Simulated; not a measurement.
# Mo6PbS8: a short molecular-dynamics run

Aim: set Mo6PbS8 (a database structure, 15 atoms, not relaxed) in motion for 40 steps of 1 fs under a Langevin thermostat and barostat at 300 K and 0 GPa, and see how temperature, energy and positions respond.

Program: an electronic-structure code. Level of theory: DFT PBE, plane waves, PAW, scalar-relativistic, no spin polarisation. These are calculated values, not measurements.

### 1 Starting point

The cell holds 15 atoms (Mo6PbS8): a = 6.522 Å, b = 6.522 Å, c = 6.522 Å, α = 89.40°, β = 89.40°, γ = 89.40°.

Structure file:

```xyz
15
Lattice="4.5874 2.6486 3.8044 -4.5874 2.6486 3.8044 0.0000 -5.2971 3.8044" Properties=species:S:1:pos:R:3 pbc="T T T"
S     0.0000    0.0000    2.7734
S     0.0000    0.0000    8.6398
S     1.1900   -2.5982    4.7536
S     1.6551    2.3297    4.7536
S    -2.8451    0.2686    4.7536
S    -1.1900    2.5982    6.6596
S    -1.6551   -2.3297    6.6596
S     2.8451   -0.2686    6.6596
Pb    0.0000    0.0000    0.0000
Mo   -0.8551   -1.2793    4.5847
Mo    1.5354   -0.1009    4.5847
Mo   -0.6803    1.3802    4.5847
Mo    0.8551    1.2793    6.8285
Mo   -1.5354    0.1009    6.8285
Mo    0.6803   -1.3802    6.8285
```

### 2 Dynamics

The input, input.yaml:

```yaml
crystal:
  lattice:
    - [4.58743967, 2.64855786, 3.80441416]
    - [-4.58743967, 2.64855786, 3.80441416]
    - [0.0, -5.29712072, 3.80441068]
  atoms:
    - { symbol: S, position: [0.243, 0.243, 0.243] }
    - { symbol: S, position: [0.757, 0.757, 0.757] }
    - { symbol: S, position: [0.3827, 0.1233, 0.7435] }
    - { symbol: S, position: [0.7435, 0.3827, 0.1233] }
    - { symbol: S, position: [0.1233, 0.7435, 0.3827] }
    - { symbol: S, position: [0.6173, 0.8767, 0.2565] }
    - { symbol: S, position: [0.2565, 0.6173, 0.8767] }
    - { symbol: S, position: [0.8767, 0.2565, 0.6173] }
    - { symbol: Pb, position: [0.0, 0.0, 0.0] }
    - { symbol: Mo, position: [0.228, 0.4144, 0.5627] }
    - { symbol: Mo, position: [0.5627, 0.228, 0.4144] }
    - { symbol: Mo, position: [0.4144, 0.5627, 0.228] }
    - { symbol: Mo, position: [0.772, 0.5856, 0.4373] }
    - { symbol: Mo, position: [0.4373, 0.772, 0.5856] }
    - { symbol: Mo, position: [0.5856, 0.4373, 0.772] }
kpoints:
  mp_grid: { grid: [2, 2, 2] }
magnetization:
  spin_polarized: false
scf:
  occupations: { method: gaussian, width: 0.1 }
hamiltonian:
  pseudopotentials: { kind: paw }
  xc: pbe
basis:
  ecutwfc: 420
md:
  timestep: 1.0
  n_steps: 40
  ensemble: npt_langevin
  temperature: 300.0
  initial_velocities: maxwell_boltzmann
  seed: 340532
  pressure: 0.0
```

Launch:

```bash
dft run input.yaml --threads 2 --pin off --max-ram 2560MiB --backend cpu --events-out ev --progress --plain --runs-dir out
```

Output (excerpt; [...] marks lines left out):

```text
Warning: md: disabling space-group detection — thermal motion breaks the input geometry's symmetry, so no spatial operation reduces the k-mesh or symmetrises the density; time reversal is kept, so that k and −k are solved as one point where they differ and the mesh holds both, and exact [...]
Warning: RAYON_NUM_THREADS=2 ignored (pool sized by the plan → 2); use --threads N
[...]
Pseudopotentials: kind: paw
Pseudopotential: S, paw, valence charge 6, recommended cutoff 420 eV (normal), S.paw
Pseudopotential: Pb, paw, valence charge 14, recommended cutoff 420 eV (normal), Pb.paw
Pseudopotential: Mo, paw, valence charge 14, recommended cutoff 420 eV (normal), Mo.paw
Functional definition: PBE
[...]
Crystal: 15 atoms, lattice volume = 277.344 Å³
Basis set: ecut = 420 eV (smoothed over ±3.0 %; plane waves to 437.0 eV, density to 1747.9 eV), 5755 PW (Γ), exchange–correlation on 90×90×90 points (8 copies of the dense FFT grid, shifted against one another)
Bands: 88, of which v1, the nominal top of the filled ones, is band 73 counted from 1 (72 counted from 0)
Symmetry: 1 space group operations
k-points: 8
[...]
SCF iter   1: F=—  HF=-48869.175854 eV  |F-HF|=—  |Δ(HF+E_count)|=         —  Δρ=4.69e-3  dr2=1.72e-2  ethr=1.77e-3  ⟨swp⟩=6.0  Hψ=2759  notcnv=0
[...]
md step     0: t =     0.00 fs  T =   280.0 K  F+E_penalty+E_count = -48869.19227662 eV  E_kin = 0.542892 eV  conserved = -48868.79480883 eV  P_inst = 3.6212 GPa  V = 277.3442 Å³  selection 1  (8 SCF iters)
[...]
md step     5: t =     5.00 fs  T =   248.1 K  F+E_penalty+E_count = -48869.18891108 eV  E_kin = 0.481060 eV  conserved = -48868.79478007 eV  P_inst = 3.3147 GPa  V = 279.0621 Å³  selection 1  (5 SCF iters)
md step     6: t =     6.00 fs  T =   238.9 K  F+E_penalty+E_count = -48869.18881791 eV  E_kin = 0.463291 eV  conserved = -48868.79480380 eV  P_inst = 3.0162 GPa  V = 279.7995 Å³  selection 1  (5 SCF iters)
```

### 3 The output, continued

Output, continued (excerpt; [...] marks lines left out):

```text
md step     7: t =     7.00 fs  T =   215.2 K  F+E_penalty+E_count = -48869.18904713 eV  E_kin = 0.417289 eV  conserved = -48868.79487389 eV  P_inst = 2.6204 GPa  V = 280.6855 Å³  selection 1  (5 SCF iters)
[...]
md step    15: t =    15.00 fs  T =   181.3 K  F+E_penalty+E_count = -48869.09097512 eV  E_kin = 0.351592 eV  conserved = -48868.79491977 eV  P_inst = -1.4098 GPa  V = 290.3436 Å³  selection 1  (5 SCF iters)
[...]
md step    23: t =    23.00 fs  T =   169.5 K  F+E_penalty+E_count = -48868.93712258 eV  E_kin = 0.328596 eV  conserved = -48868.79456813 eV  P_inst = -2.7972 GPa  V = 296.3134 Å³  selection 2  (5 SCF iters)
[...]
md step    31: t =    31.00 fs  T =   134.7 K  F+E_penalty+E_count = -48868.91479528 eV  E_kin = 0.261263 eV  conserved = -48868.79476288 eV  P_inst = -0.8073 GPa  V = 294.4218 Å³  selection 2  (5 SCF iters)
[...]
  atom   5  S     -0.23204331     0.41826613    -0.85722891
  atom   6  S     -0.52029711     0.20821383     0.49486497
  atom   7  S     -0.72824119    -0.80792624    -0.44028636
  atom   8  S      0.06187718    -0.47015007    -0.17562234
[...]
--- Stress (GPa, compression-positive) ---
        2.943410      -2.320394       1.030356
       -2.320394       2.321558       1.592299
        1.030356       1.592298       1.291274
  P = ⅓ Tr σ = 2.1854 GPa (21.854 kbar)
--- MD trajectory: 40 steps, t = 0.0 → 40.0 fs ---
  final state: T = 149.8 K   F+E_penalty+E_count = -48868.87579083 eV   E_kin = 0.290495 eV
  conserved energy: peak-to-peak 3.459e-4 eV (2.306e-5 eV/atom) at the most on one of 2 selections of grids, which stood over 15.0 fs
  cell: V = 289.6661 Å³ at the end; means of 41 rows, the approach among them: V = 289.2884 Å³, P_inst = 0.1058 GPa
  mean static stress (GPa): xx 0.0181  yy -0.1298  zz 0.0312  yz 0.9624  xz 0.6065  xy -1.3470
  the result is of one more SCF, on plane waves selected at the last cell: its energy does not rank with the rows'
```

Run time: 3.1 min. Hardware: 2 threads of Intel Xeon Platinum 8259CL at 2.50GHz (Skylake/Cascade Lake), shared host; peak memory 0.94 GiB.

### 4 What the atoms did

The trajectory, every 3 steps (energies from step 0); msd is the mean square displacement from the start, the centre of mass held:

```
time (fs)  T (K)  potential energy change (meV/atom)  conserved energy change (meV/atom)  volume (Å³/atom)  pressure (GPa)  msd S (Å²)  msd Pb (Å²)  msd Mo (Å²)
      0.0    280                                 0.0                                0.00             18.49             3.6       0.000        0.000        0.000
      3.0    271                                 0.1                                0.00             18.53             3.7       0.000        0.000        0.000
      6.0    239                                 0.2                                0.00             18.65             3.0       0.001        0.000        0.000
      9.0    190                                 0.5                               -0.01             18.86             1.6       0.001        0.000        0.001
     12.0    201                                 2.5                               -0.02             19.10             0.1       0.002        0.000        0.001
     15.0    181                                 6.8                               -0.01             19.36            -1.4       0.003        0.001        0.001
     18.0    193                                11.5                                0.01             19.57            -2.4       0.004        0.001        0.002
     21.0    171                                15.5                                0.02             19.71            -2.8       0.006        0.002        0.002
     24.0    165                                17.6                                0.02             19.76            -2.7       0.007        0.002        0.002
     27.0    165                                18.2                                0.01             19.74            -2.1       0.009        0.003        0.003
     30.0    148                                18.5                                0.00             19.67            -1.2       0.010        0.003        0.003
     33.0    145                                18.8                                0.00             19.55             0.0       0.012        0.004        0.003
     36.0    140                                19.7                                0.00             19.42             1.1       0.013        0.004        0.003
     39.0    154                                20.9                                0.01             19.33             2.1       0.014        0.005        0.003
     40.0    150                                21.1                                0.02             19.31             2.3       0.014        0.005        0.004
```

time (fs), T (K) and a bar:
```
      0.0        280 ##############################
      2.0        261 ##########################
      3.0        271 ############################
      5.0        248 ########################
      7.0        215 #################
      9.0        190 ############
     10.0        181 ##########
     12.0        201 ##############
     14.0        188 ###########
     16.0        188 ###########
     17.0        192 ############
     19.0        181 ##########
     21.0        171 ########
     23.0        169 ########
     24.0        165 #######
     26.0        164 #######
     28.0        164 #######
     30.0        148 ###
     31.0        135 #
     33.0        145 ###
     35.0        131 
     37.0        153 ####
     38.0        156 #####
     40.0        150 ####
```

Pair distribution over the second half of the run:

```
r (Å)  g S–Mo  g Mo–Mo
 0.68    0.00     0.00
 0.84    0.00     0.00
 1.00    0.00     0.00
 1.16    0.00     0.00
 1.32    0.00     0.00
 1.48    0.00     0.00
 1.64    0.00     0.00
 1.80    0.00     0.00
 1.96    0.00     0.00
 2.12    0.00     0.00
 2.28    1.86     0.00
 2.44    7.69     0.00
 2.60    4.73     4.77
 2.76    0.52     9.90
 2.92    0.00     1.09
 3.08    0.00     0.00
 3.24    0.00     0.00
```

First peaks of g(r) (not always the tallest), and, where a minimum follows, the mean number of second-named atoms round a first-named one up to the next minimum:

```
 pair  peak (Å)  height  minimum (Å)  neighbours
 S–Mo      2.44     7.7         2.84         3.8
Mo–Mo      2.68    10.1         3.00         4.0
```

### 5 Snapshots as a file

Positions (Å) and forces (eV/Å):

```xyz
15
Lattice="4.601 2.656 3.816 -4.601 2.656 3.816 0.000 -5.313 3.816" Properties=species:S:1:pos:R:3:forces:R:3 pbc="T T T" time_fs=6.0 T=239 dE=0.0035
S    -0.002    0.011    2.804    0.046   -0.181   -0.612
S    -0.011   -0.001    8.662    0.045    0.006    0.133
S     1.190   -2.605    4.774    0.074    0.150    0.069
S     1.659    2.330    4.743   -0.114   -0.121    0.257
S    -2.862    0.247    4.785    0.331    0.089   -0.086
S    -1.179    2.604    6.666   -0.100   -0.143   -0.043
S    -1.639   -2.311    6.713   -0.039   -0.149   -0.283
S     2.862   -0.258    6.694   -0.353   -0.022   -0.253
Pb   -0.007    0.005    0.003    0.007   -0.027    0.039
Mo   -0.842   -1.292    4.600   -0.337   -0.024    0.013
Mo    1.535   -0.098    4.591    0.532   -0.184    0.174
Mo   -0.665    1.378    4.577   -0.576    0.318    0.438
Mo    0.846    1.277    6.850    0.295    0.207   -0.025
Mo   -1.535    0.095    6.843   -0.342    0.308    0.112
Mo    0.670   -1.377    6.850    0.532   -0.227    0.068
15
Lattice="4.630 2.673 3.840 -4.630 2.673 3.840 0.000 -5.347 3.840" Properties=species:S:1:pos:R:3:forces:R:3 pbc="T T T" time_fs=11.0 T=182 dE=0.0235
S    -0.002    0.021    2.831    0.092   -0.332   -0.675
S    -0.020   -0.003    8.717    0.063    0.025   -0.095
S     1.204   -2.623    4.811    0.038    0.322    0.068
S     1.671    2.340    4.758   -0.214   -0.218    0.338
S    -2.886    0.235    4.830    0.564    0.117   -0.207
S    -1.177    2.621    6.697   -0.139   -0.290   -0.020
S    -1.636   -2.315    6.779   -0.021   -0.142   -0.444
S     2.885   -0.244    6.747   -0.579   -0.068   -0.356
Pb   -0.015    0.009    0.006    0.008   -0.038    0.052
Mo   -0.837   -1.308    4.630   -0.308    0.274    0.177
Mo    1.544   -0.097    4.613    0.483   -0.288    0.437
Mo   -0.655    1.384    4.591   -0.793    0.243    0.897
Mo    0.845    1.281    6.893    0.246    0.035   -0.166
Mo   -1.543    0.093    6.880   -0.160    0.409    0.059
Mo    0.665   -1.383    6.896    0.720   -0.049   -0.067
15
Lattice="4.670 2.696 3.873 -4.670 2.696 3.873 0.000 -5.392 3.873" Properties=species:S:1:pos:R:3:forces:R:3 pbc="T T T" time_fs=17.0 T=192 dE=0.1481
S    -0.006    0.033    2.859    0.171   -0.516   -0.616
S    -0.030   -0.006    8.782    0.107    0.041   -0.191
S     1.219   -2.643    4.861   -0.014    0.508    0.035
S     1.678    2.354    4.781   -0.261   -0.315    0.389
S    -2.908    0.226    4.890    0.704    0.093   -0.370
S    -1.171    2.625    6.733   -0.246   -0.307    0.099
S    -1.628   -2.327    6.860   -0.007   -0.057   -0.595
S     2.910   -0.225    6.806   -0.760   -0.113   -0.395
Pb   -0.022    0.017    0.010    0.002   -0.040    0.030
Mo   -0.836   -1.326    4.668   -0.172    0.591    0.355
Mo    1.557   -0.096    4.641    0.324   -0.380    0.636
Mo   -0.643    1.390    4.615   -0.947    0.134    1.295
Mo    0.847    1.286    6.952    0.215   -0.183   -0.341
Mo   -1.554    0.093    6.934    0.056    0.400   -0.063
Mo    0.663   -1.391    6.955    0.828    0.143   -0.267
15
Lattice="4.690 2.708 3.889 -4.690 2.708 3.889 0.000 -5.415 3.889" Properties=species:S:1:pos:R:3:forces:R:3 pbc="T T T" time_fs=23.0 T=169 dE=0.2552
S    -0.003    0.044    2.873    0.193   -0.659   -0.648
S    -0.037   -0.013    8.805    0.135    0.105   -0.037
S     1.219   -2.641    4.893    0.075    0.462   -0.077
S     1.671    2.362    4.783   -0.159   -0.333    0.461
S    -2.908    0.213    4.932    0.614    0.111   -0.574
S    -1.168    2.617    6.743   -0.312   -0.217    0.219
S    -1.609   -2.326    6.904   -0.153   -0.137   -0.653
S     2.915   -0.208    6.826   -0.711   -0.143   -0.359
Pb   -0.030    0.024    0.016   -0.001   -0.038   -0.002
Mo   -0.836   -1.336    4.689   -0.086    0.785    0.375
Mo    1.566   -0.092    4.651    0.252   -0.482    0.690
Mo   -0.632    1.390    4.628   -1.128    0.139    1.448
Mo    0.848    1.285    6.978    0.217   -0.222   -0.404
Mo   -1.558    0.093    6.959    0.118    0.431   -0.042
Mo    0.663   -1.392    6.982    0.947    0.198   -0.395
15
Lattice="4.685 2.705 3.885 -4.685 2.705 3.885 0.000 -5.410 3.885" Properties=species:S:1:pos:R:3:forces:R:3 pbc="T T T" time_fs=29.0 T=167 dE=0.2756
S     0.005    0.045    2.861    0.186   -0.708   -0.600
S    -0.035   -0.023    8.780    0.096    0.213    0.393
S     1.201   -2.619    4.902    0.319    0.215   -0.232
S     1.652    2.358    4.755    0.048   -0.260    0.586
S    -2.889    0.199    4.941    0.364    0.184   -0.731
S    -1.160    2.604    6.723   -0.403   -0.054    0.310
S    -1.588   -2.311    6.905   -0.408   -0.359   -0.643
S     2.898   -0.188    6.813   -0.504   -0.253   -0.334
Pb   -0.038    0.029    0.024    0.001   -0.037   -0.064
Mo   -0.835   -1.332    4.690   -0.114    0.798    0.223
Mo    1.570   -0.085    4.644    0.290   -0.629    0.563
Mo   -0.625    1.379    4.622   -1.315    0.269    1.378
Mo    0.846    1.275    6.966    0.291    0.003   -0.408
Mo   -1.553    0.094    6.953   -0.032    0.541    0.055
Mo    0.657   -1.385    6.974    1.181    0.076   -0.495
15
Lattice="4.670 2.696 3.873 -4.670 2.696 3.873 0.000 -5.393 3.873" Properties=species:S:1:pos:R:3:forces:R:3 pbc="T T T" time_fs=34.0 T=144 dE=0.2859
S     0.014    0.036    2.843    0.144   -0.672   -0.629
S    -0.033   -0.028    8.748    0.073    0.287    0.712
S     1.188   -2.590    4.896    0.549   -0.089   -0.379
S     1.632    2.351    4.726    0.244   -0.154    0.695
S    -2.863    0.185    4.926    0.080    0.278   -0.801
S    -1.153    2.593    6.687   -0.489    0.093    0.413
S    -1.573   -2.296    6.876   -0.628   -0.588   -0.578
S     2.874   -0.171    6.783   -0.237   -0.361   -0.281
Pb   -0.045    0.034    0.028    0.006   -0.034   -0.108
Mo   -0.833   -1.323    4.678   -0.177    0.675    0.022
Mo    1.571   -0.077    4.627    0.396   -0.754    0.415
Mo   -0.623    1.368    4.606   -1.433    0.397    1.198
Mo    0.842    1.265    6.942    0.392    0.317   -0.366
Mo   -1.544    0.094    6.931   -0.284    0.665    0.187
Mo    0.654   -1.377    6.952    1.365   -0.060   -0.499
15
Lattice="4.654 2.687 3.860 -4.654 2.687 3.860 0.000 -5.374 3.860" Properties=species:S:1:pos:R:3:forces:R:3 pbc="T T T" time_fs=40.0 T=150 dE=0.3165
S     0.034    0.011    2.824    0.030   -0.470   -0.587
S    -0.028   -0.030    8.718    0.017    0.310    0.929
S     1.186   -2.560    4.888    0.699   -0.391   -0.556
S     1.615    2.347    4.709    0.428   -0.023    0.747
S    -2.834    0.163    4.907   -0.232    0.418   -0.857
S    -1.150    2.586    6.653   -0.520    0.208    0.495
S    -1.571   -2.280    6.839   -0.728   -0.808   -0.440
S     2.850   -0.156    6.748    0.062   -0.470   -0.176
Pb   -0.056    0.040    0.031    0.014   -0.018   -0.150
Mo   -0.829   -1.310    4.665   -0.185    0.438   -0.188
Mo    1.573   -0.065    4.612    0.525   -0.913    0.244
Mo   -0.620    1.359    4.595   -1.535    0.426    0.811
Mo    0.838    1.252    6.916    0.495    0.736   -0.262
Mo   -1.534    0.098    6.907   -0.511    0.709    0.408
Mo    0.651   -1.372    6.926    1.441   -0.151   -0.417
```

### 6 Results

| quantity | value |
| --- | --- |
| length | 40 steps of 1 fs |
| temperature, first and last step | 280 and 150 K |
| temperature, second half | mean 154 K, from 131 to 171 K |
| potential energy, second half | +18 meV/atom from the start |
| largest change of the conserved energy | 0.02 meV/atom |
| volume, first and last step | 18.49 and 19.31 Å³/atom |
| mean square displacement, second half | S 0.010, Pb 0.003, Mo 0.003 Å² |

Against a set 300 K the second half averages 154 K with a spread of 11 K (in equilibrium 15 atoms would scatter by about 63 K, over a far longer run); 18 meV/atom has gone into potential energy, and a thermostat that acts over some 100 fs has not made it up in 40 fs. The conserved energy strays from its start by at most 0.02 meV/atom, under 0.1 % of the mean kinetic energy, so a step of 1 fs is short enough over this time. The farthest move is 0.17 Å, against a mean nearest distance of 2.4 Å at the start: no atom has changed site so far. The volume changes by +4.4 % from first to last step, and is still moving at the end, so it is no equilibrium value. 40 fs on 15 atoms is far too short and small for converged averages. The k-mesh is coarse for this cell.
